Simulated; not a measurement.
# GaAs: zone-centre modes at 50 GPa

All numbers below come from an electronic-structure code, DFT PBEsol, scalar-relativistic, plane waves, PAW. Cutoff 420 eV, 12×12×12 k-points (Γ-centred), fixed occupations. No spin polarisation. Phonons by linear response, acoustic sum rule imposed.

The cell, relaxed at 50 GPa:
```
Ga As
1.0
     0.00000    2.52891    2.52891
     2.52891    0.00000    2.52891
     2.52891    2.52891    0.00000
Ga As
1 1
Direct
  0.00000 0.00000 0.00000
  0.75000 0.75000 0.75000
```

The real crystal has changed phase below this pressure. The run warned that the force constants aren't converged on this k mesh, so the frequencies and all that is formed from them are rough. The bands were filled as in an insulator; under compression the gap may have closed between mesh points.

(1) Give the high-frequency dielectric tensor ε∞.

(2) Give the Born effective charges.

(3) How large is the static dielectric tensor with the ions free to move, and what share of it is ionic?

Results:

(1)
```
10.63  0.00  0.00
 0.00 10.63  0.00
 0.00  0.00 10.63
```

(2)
```
       atom Z*xx Z*yy Z*zz mean
Ga (atom 1)   1.55   1.55   1.55   1.55
As (atom 2)  -1.55  -1.55  -1.55  -1.55
```

(3)
```
11.3  0.0  0.0
 0.0 11.3  0.0
 0.0  0.0 11.3
```
The ions give 6 % of its trace.

Cost: 1 run of about 1.8 core-minutes, on Intel Xeon Platinum 8488C (Sapphire Rapids) (shared hosts).